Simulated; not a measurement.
Relaxation of SiO₂

These are results of an electronic-structure code, DFT PBEsol, scalar-relativistic, plane waves, PAW, not measurements. Run with 420 eV cutoff, 6×4×6 k-mesh, Gaussian smearing of 0.02 eV, no spin polarisation.

What was changed: strain along c alone, the other axes held, atoms relaxed: +2.0 %.

Command:

```bash
dft run input.yaml --threads 2 --pin off --max-ram 5120MiB --backend cpu --events-out ev --progress --plain --runs-dir out
```

Input:

```yaml
crystal:
  lattice:
    - [5.0156501555, 0.0, -0.0427345176]
    - [0.0, 8.323696553, 0.0]
    - [-2.544633918, 0.0, 4.5080824293]
  atoms:
    - { symbol: Si, position: [0.5836514041, 0.9386883098, 0.3227210581] }
    - { symbol: Si, position: [0.4163485959, 0.4386883098, 0.6772789419] }
    - { symbol: Si, position: [0.2558193575, 0.0638498435, 0.666020804] }
    - { symbol: Si, position: [0.7441806425, 0.5638498435, 0.333979196] }
    - { symbol: O, position: [0.8914767613, 0.0455037545, 0.4317442654] }
    - { symbol: O, position: [0.1085232387, 0.5455037545, 0.5682557346] }
    - { symbol: O, position: [0.3259683061, -0.0015507239, -0.008426021] }
    - { symbol: O, position: [0.547147656, 0.4597660931, 0.4468645389] }
    - { symbol: O, position: [0.3434064321, 0.2512437228, 0.6878724008] }
    - { symbol: O, position: [0.6740316939, 0.4984492761, 1.008426021] }
    - { symbol: O, position: [0.452852344, 0.9597660931, 0.5531354611] }
    - { symbol: O, position: [0.6565935679, 0.7512437228, 0.3121275992] }
basis:
  ecutwfc: 420
kpoints:
  mp_grid: { grid: [6, 4, 6] }
hamiltonian:
  xc: pbesol
scf:
  occupations: { method: gaussian, width: 0.02 }
output:
  forces: true
  stress: true
  eigenvalues: true
relax:
  adjacent_minimum: "off"
  f_tol: 0.008
  max_steps: 40
```

F is the free energy.

Steps:

| step | F − F(1) (eV) | largest force component (eV/Å) |
| --- | --- | --- |
| 1 | 0.0000 | 0.317 |
| 2 | -0.0061 | 0.197 |
| 3 | -0.0124 | 0.065 |
| 4 | -0.0158 | 0.016 |
| 5 | -0.0160 | 0.001 |

Relaxed structure:

```cif
data_structure
_symmetry_space_group_name_H-M 'P 1'
_symmetry_Int_Tables_number 1
_cell_length_a 5.0158
_cell_length_b 8.3237
_cell_length_c 5.1767
_cell_angle_alpha 90.000
_cell_angle_beta 119.931
_cell_angle_gamma 90.000
_cell_volume 187.30
loop_
_atom_site_label
_atom_site_type_symbol
_atom_site_fract_x
_atom_site_fract_y
_atom_site_fract_z
_atom_site_occupancy
Si1 Si 0.58096 0.93884 0.31632 1
Si2 Si 0.41904 0.43884 0.68368 1
Si3 Si 0.25376 0.06373 0.65980 1
Si4 Si 0.74624 0.56373 0.34020 1
O1 O 0.88811 0.04682 0.43018 1
O2 O 0.11189 0.54682 0.56982 1
O3 O 0.32945 0.99521 0.98238 1
O4 O 0.55713 0.46172 0.46247 1
O5 O 0.34260 0.25119 0.68655 1
O6 O 0.67055 0.49521 0.01762 1
O7 O 0.44287 0.96172 0.53753 1
O8 O 0.65740 0.75119 0.31345 1
```

It takes space group P2_1 (No. 4, monoclinic). Conventional cell: a = 5.016 Å, b = 8.324 Å, c = 5.103 Å, α = 90.00°, β = 118.47°, γ = 90.00°. Si (site symmetry 1) is surrounded by 4 O at 1.61 to 1.62 Å. Around Si (site symmetry 1) lie 4 O at 1.61 to 1.62 Å. O (site symmetry 1) is surrounded by 2 Si at 1.62 Å. O (site symmetry 1) has 2 Si at 1.62 Å as nearest neighbours. O (site symmetry 1) has 2 Si at 1.62 Å as nearest neighbours. Around O (site symmetry 1) lie 2 Si at 1.61 Å.

The run converged. The run took 2 min on 2 threads of Arm Neoverse V1 (shared host), peak memory 0.65 GiB.